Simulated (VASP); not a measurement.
Crystal: TaGe2.

```xyz
9
Lattice="4.9380 0.0000 0.0000 -2.4690 4.2764 0.0000 0.0000 0.0000 6.7300" Properties=species:S:1:pos:R:3 pbc="T T T"
Ta    2.4690    0.0000    3.3650
Ta    1.2345    2.1382    5.6083
Ta   -1.2345    2.1382    1.1217
Ge    0.0000    1.4027    3.3650
Ge    3.7233    0.7013    5.6083
Ge    1.2543    3.5751    1.1217
Ge    2.4690    2.8738    3.3650
Ge   -1.2543    3.5751    5.6083
Ge    1.2147    0.7013    1.1217
```

```yaml
Program: VASP 6.6.1
Task: relaxation of cell and atoms
Functional: LDA
Potentials_or_basis: VASP PAW LDA potentials, release 64 (Ta_pv, Ge_d)
Cutoff: 600 eV
k_mesh: 9 × 9 × 6
Occupations: methfessel-paxton, width 0.1 eV
Spin: no spin polarisation
```

At the start: pressure -2.9 GPa; volume 15.79 Å³/atom.

Task: How do energy, volume and symmetry change on relaxing?

Result: Over 7 steps the energy falls by 2.5 meV/atom and the volume is 15.52 Å³/atom (-1.7 %); space group P6_222 (No. 180, to 0.05 Å).

The path:
```
step  energy change (eV)  largest force (eV/Å)  pressure (GPa)  volume (Å³)
   1              0.0000                0.0246           -2.93       142.12
   2              0.0295                0.0386            4.73       136.26
   3             -0.0220                0.0013           -0.17       139.77
   4             -0.0220                0.0008            0.03       139.65
   5             -0.0220                0.0006           -0.01       139.70
   6             -0.0222                0.0013           -0.11       139.65
   7             -0.0222                0.0012            0.03       139.65
```

Final structure:
```cif
data_structure
_symmetry_space_group_name_H-M 'P 1'
_symmetry_Int_Tables_number 1
_cell_length_a 4.9083
_cell_length_b 4.9083
_cell_length_c 6.6934
_cell_angle_alpha 90.000
_cell_angle_beta 90.000
_cell_angle_gamma 120.000
_cell_volume 139.65
loop_
_atom_site_label
_atom_site_type_symbol
_atom_site_fract_x
_atom_site_fract_y
_atom_site_fract_z
_atom_site_occupancy
Ta1 Ta 0.50000 0.00000 0.50000 1
Ta2 Ta 0.50000 0.50000 0.83333 1
Ta3 Ta 0.00000 0.50000 0.16667 1
Ge1 Ge 0.16406 0.32812 0.50000 1
Ge2 Ge 0.83594 0.16406 0.83333 1
Ge3 Ge 0.67188 0.83594 0.16667 1
Ge4 Ge 0.83594 0.67188 0.50000 1
Ge5 Ge 0.16406 0.83594 0.83333 1
Ge6 Ge 0.32812 0.16406 0.16667 1
```

The LDA cell relaxation behind this (9 atoms in its input) needed 7 min of wall time on 4 MPI ranks of Intel Xeon 6975P-C (Granite Rapids). Launch command: `mpirun -np 4 vasp_std > vasp.out`. The host was shared with other jobs.
